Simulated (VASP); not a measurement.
## Nb2N: single point with PBE

Crystal: Nb2N.

```
Nb N
1.0
     3.15742    0.00000    0.00000
    -1.57871    2.73441    0.00000
     0.00000    0.00000    4.85669
Nb N
2 1
Direct
  0.66667 0.33333 0.25242
  0.33333 0.66667 0.74758
  0.00000 0.00000 0.50000
```

The cell comes from a database or a generator and needn't be the stable form of this composition.

- Program: VASP 6.6.1
- Task: single point
- Functional: PBE
- Potentials or basis: VASP PAW PBE potentials, release 64 (Nb_sv, N)
- Cutoff: 520 eV
- k mesh: 9 × 9 × 6
- Occupations: gaussian, width 0.1 eV
- Spin: no spin polarisation
- Dipole correction: no
- Further INCAR settings: ALGO = Fast; EDIFF = 1e-07; NBANDS = 22

```yaml
Pressure: -3.9 GPa
Largest_force: 0.306 eV/Å
Band_gap_on_the_k_mesh: none (metal or under the smearing width)
```

Forces in eV/Å, atoms in the order of the input:
```
Nb   0.000  0.000  0.306
Nb   0.000  0.000 -0.306
N    0.000  0.000  0.000
```

Stress tensor (GPa, compression positive):
```
-4.42  0.00  0.00
 0.00 -4.42  0.00
 0.00  0.00 -2.93
```

Levels at points of the mesh, in eV from the Fermi level:
```
           k point  band 12  band 13  band 14  band 15  band 16  band 17  band 18  band 19
(0.00, 0.00, 0.00)    -5.72    -3.31    -0.41    -0.32    -0.32     0.07     0.07     0.66
(0.00, 0.00, 0.50)    -5.87    -1.95    -1.78    -1.09    -1.09     1.75     1.75     1.87
```

It took 94 s on 1 thread of Intel(R) Xeon(R) Platinum 8488C (Sapphire Rapids), on a shared host, peak memory 0.18 GiB.
